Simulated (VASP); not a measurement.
Crystal: TaF3.

```xyz
4
Lattice="3.9012 0.0000 0.0000 0.0000 3.9012 0.0000 0.0000 0.0000 3.9012" Properties=species:S:1:pos:R:3 pbc="T T T"
Ta    0.0000    0.0000    0.0000
F     0.0000    0.0000    1.9506
F     0.0000    1.9506    0.0000
F     1.9506    0.0000    0.0000
```

| Quantity | Value |
| --- | --- |
| Program | VASP 6.6.1 |
| Task | relaxation of cell and atoms |
| Functional | optB88-vdW |
| Potentials or basis | VASP PAW PBE potentials, release 64 (Ta_pv, F) |
| Cutoff | 600 eV |
| k mesh | 7 × 7 × 7 |
| Occupations | fermi-dirac, width 0.05 eV |
| Spin | no spin polarisation |

At the start: pressure 25.0 GPa; volume 14.84 Å³/atom.

Where does the relaxation end?

Over 4 steps the energy falls by 174.7 meV/atom and the volume is 17.43 Å³/atom (+17.4 %); space group Pm-3m (No. 221, to 0.05 Å).

Step by step:
| step | energy change (eV) | largest force (eV/Å) | pressure (GPa) | volume (Å³) |
| --- | --- | --- | --- | --- |
| 1 | 0.0000 | 0.0000 | 25.04 | 59.37 |
| 2 | -0.1688 | 0.0000 | -12.52 | 81.62 |
| 3 | -0.6986 | 0.0000 | -0.37 | 69.95 |
| 4 | -0.6988 | 0.0000 | -0.02 | 69.73 |

Final structure:
```
Ta F
1.0
     4.11592    0.00000    0.00000
     0.00000    4.11592    0.00000
     0.00000    0.00000    4.11592
Ta F
1 3
Direct
  0.00000 0.00000 0.00000
  0.00000 0.00000 0.50000
  0.00000 0.50000 0.00000
  0.50000 0.00000 0.00000
```

Caveat: the volume moved by over 15 % at a fixed basis, so the end points are rough; the PAW data sets were made with another functional, which shifts forces and pressure a little; the volume moved by +17 % from the deposited cell, more than functionals usually miss.

The optB88-vdW cell relaxation behind this (4 atoms in its input) took 3 min on one MPI rank of Intel Xeon Platinum 8488C (Sapphire Rapids). The command was `mpirun -np 1 vasp_std > vasp.out`. The host was shared with other jobs.
